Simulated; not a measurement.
The system is Sn2Pt.

```xyz
3
Lattice="0.0000 3.2125 3.2125 3.2125 0.0000 3.2125 3.2125 3.2125 0.0000" Properties=species:S:1:pos:R:3 pbc="T T T"
Pt    0.0000    0.0000    0.0000
Sn    4.8187    4.8187    4.8187
Sn    1.6062    1.6062    1.6062
```

Base run:

| Item | Value |
| --- | --- |
| Program | unnamed code |
| Functional | LDA |
| Potentials or basis | built-in PAW |
| Cutoff | 420 eV |
| Density cutoff | 1680 eV |
| k mesh | 7 × 7 × 7 |
| Occupations | fermi-dirac, width 0.05 eV |
| Spin | no spin polarisation |

Its results: band gap on the k mesh none (metal or under the smearing width); pressure -0.9 GPa.

Question: After a change of settings the same cell gave: band gap on the k mesh none (metal or under the smearing width); pressure 1.7 GPa. Which change was it?
A. functional from LDA to BLYP
B. functional from LDA to PBEsol
C. functional from LDA to r2SCAN; cutoff from 420 eV to 500 eV; density cutoff from 1680 eV to 2000 eV; spin from no spin polarisation to spin-orbit coupling, no magnetisation; potential files from those of the base run to others of the same set
D. k mesh from 7 × 7 × 7 to 5 × 5 × 5; spin from no spin polarisation to spin-orbit coupling, no magnetisation; potential files from those of the base run to others of the same set

Answer: B.

PBEsol binds less tightly than LDA, so the same cell stands under more pressure.

Caveats: the PAW data sets come from PBE, with cores solved anew for the run's functional, which leaves a small shift of forces and pressure.

Not every run made on this cell is shown here.

Wall times with 3 atoms in the input: LDA band structure, 5.7 s on one thread; BLYP band structure, 5.8 s on one thread; PBEsol band structure, 5.9 s on one thread; r2SCAN band structure, 10 s on 2 threads; r2SCAN band structure with spin-orbit coupling, 65 s on 2 threads; LDA band structure with spin-orbit coupling, 70 s on one thread. They ran on Arm Neoverse V2 or Intel Xeon at 2.3 GHz. This isn't a like-for-like benchmark. The hosts were shared, and the program was a development build.
